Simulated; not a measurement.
Ca₂Bi: reading a single point

```xyz
6
Lattice="0.0000 4.7022 0.0000 4.7022 0.0000 0.0000 2.3511 2.3511 -8.2389" Properties=species:S:1:pos:R:3 pbc="T T T"
Ca    0.0000    2.3511    0.0000
Ca    2.3511    0.0000    0.0000
Ca    2.3511    2.3511   -2.7353
Ca    4.7022    4.7022   -5.5036
Bi    2.3511    2.3511   -5.9320
Bi    4.7022    4.7022   -2.3069
```

Level: PBE, no spin polarisation; 420 eV; 8×8×8 Γ-centred mesh; fermi-dirac occupations (width 0.1 eV); the program, fixed geometry.

- Forces: The largest is on Ca3 (and as large on other atoms): 0.50 eV/Å, components (0.00, 0.00, -0.50). It makes 0° with the line to a nearest neighbour, Bi5 at 3.20 Å, pointing towards it.
- Charges: Bader charges in e: Ca +1.07 to +1.26, Bi -1.97. In the mean Ca gives up most and Bi takes most. There is one density maximum away from the nuclei.
- Contacts: Ca–Bi at 3.20 Å: least valence density 0.14 e/Å³ and ELF 0.14 there. Ca–Ca at 3.33 Å: least valence density 0.06 e/Å³ and ELF 0.05 there. Both are smooth PAW fields, read partly inside the augmentation spheres.
- Electronic structure: It is a metal on this mesh, though the bands barely overlap, with about 1.2 states/eV a cell as the mean within 0.25 eV of the Fermi level.
- Stress: The pressure is 3.8 GPa (compression positive), so with the atoms held at these fractions the cell would first expand.

Origin: a database entry at a rescaled volume.

Timing: the run behind this (6 atoms in its input) took 68 s (wall time) on one thread (processor not recorded). The program was a development build.
